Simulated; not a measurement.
Single points with PBE, PAW, spin-restricted, at the geometries given.

Problem. Rank them by the largest positive Bader charge, smallest first.
A.
YSi2 (420 eV, 8×8×8 mesh on the cell that ran, as a rule the primitive one, fermi-dirac 0.1 eV)
```
Y Si
1.0
     0.00000    4.23045    0.00000
     4.23045    0.00000    0.00000
     2.11523    2.11523   -6.70838
Y Si
2 4
Direct
  0.00000 0.00000 0.00000
  0.75000 0.25000 0.50000
  0.41400 0.41400 0.17200
  0.16400 0.66400 0.67200
  0.33600 0.83600 0.32800
  0.58600 0.58600 0.82800
```
B.
Cs2SeCl6 (420 eV, 4×4×4 mesh on the cell that ran, as a rule the primitive one, fermi-dirac 0.1 eV)
```cif
data_structure
_symmetry_space_group_name_H-M 'Fm-3m'
_symmetry_Int_Tables_number 225
_cell_length_a 10.5092
_cell_length_b 10.5092
_cell_length_c 10.5092
_cell_angle_alpha 90.000
_cell_angle_beta 90.000
_cell_angle_gamma 90.000
_cell_volume 1160.68
loop_
_atom_site_label
_atom_site_type_symbol
_atom_site_symmetry_multiplicity
_atom_site_Wyckoff_symbol
_atom_site_fract_x
_atom_site_fract_y
_atom_site_fract_z
_atom_site_occupancy
Se1 Se 4 a 0.00000 0.00000 0.00000 1
Cs1 Cs 8 c 0.25000 0.75000 0.75000 1
Cl1 Cl 24 e 0.24500 0.00000 0.00000 1
```
C.
AlAu (420 eV, 5×8×5 mesh on the cell that ran, as a rule the primitive one, cold 0.2233 eV)
```
Al Au
1.0
     6.48412    0.00000    0.00000
     0.00000    3.37245    0.00000
    -0.35104    0.00000    6.39911
Al Au
4 4
Direct
  0.31800 0.25000 0.92110
  0.68200 0.75000 0.07890
  0.82150 0.25000 0.54920
  0.17850 0.75000 0.45080
  0.47370 0.25000 0.30920
  0.52630 0.75000 0.69080
  0.00760 0.25000 0.18710
  0.99240 0.75000 0.81290
```

Solution. B (+1.08 e), A (+1.55 e), C (+1.74 e).

Origins: Cs2SeCl6, a known structure type with other elements, at an estimated volume; YSi2, a known structure type with other elements, at an estimated volume; AlAu, a database entry at a rescaled volume. Caveats for one or more cells: wide smearing.

Time and hardware: 3 timed runs behind this (inputs of 6 to 9 atoms) needed 49 s to 2.3 min of wall time each, on one thread (processor not recorded). The program was a development build.
